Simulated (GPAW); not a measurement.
Mo:

```xyz
1
Lattice="-1.5838 1.5838 1.5838 1.5838 -1.5838 1.5838 1.5838 1.5838 -1.5838" Properties=species:S:1:pos:R:3 pbc="T T T"
Mo    0.0000    0.0000    0.0000
```

| Property | Result |
| --- | --- |
| Program | GPAW 26.7.0 |
| Task | relaxation of cell and atoms |
| Functional | PBEsol |
| Dispersion | D3(BJ) |
| Potentials or basis | PAW data sets generated in the run's folder for this functional |
| Cutoff | 600 eV |
| Basis | pw |
| k mesh | 12 × 12 × 12 |
| Occupations | fermi-dirac, width 0.05 eV |
| Spin | no spin polarisation |

At the start: pressure -17.0 GPa; volume 15.89 Å³/atom.

Question: How do energy, volume and symmetry change on relaxing?

Answer: Over 3 steps the energy falls by 56.3 meV/atom and the volume is 14.89 Å³/atom (-6.3 %); space group Im-3m (No. 229, to 0.05 Å).

Step by step:
```csv
step,energy change (eV),largest force (eV/Å),pressure (GPa),volume (Å³)
1,0.0000,0.0000,-17.00,15.89
2,-0.0556,0.0000,2.06,14.78
3,-0.0563,0.0000,-0.15,14.89
```

Final structure:
```xyz
1
Lattice="-1.5499 1.5499 1.5499 1.5499 -1.5499 1.5499 1.5499 1.5499 -1.5499" Properties=species:S:1:pos:R:3 pbc="T T T"
Mo    0.0000    0.0000    0.0000
```

Caveat: the real-space grid changes only in steps as the cell moves; pairwise dispersion overbinds metals, which lowers pressure and volume.

The PBEsol+D3(BJ) cell relaxation behind this took 22 s of wall time on one thread of Intel Xeon Platinum 8488C (Sapphire Rapids). The host was shared with other jobs, which can slow a run.
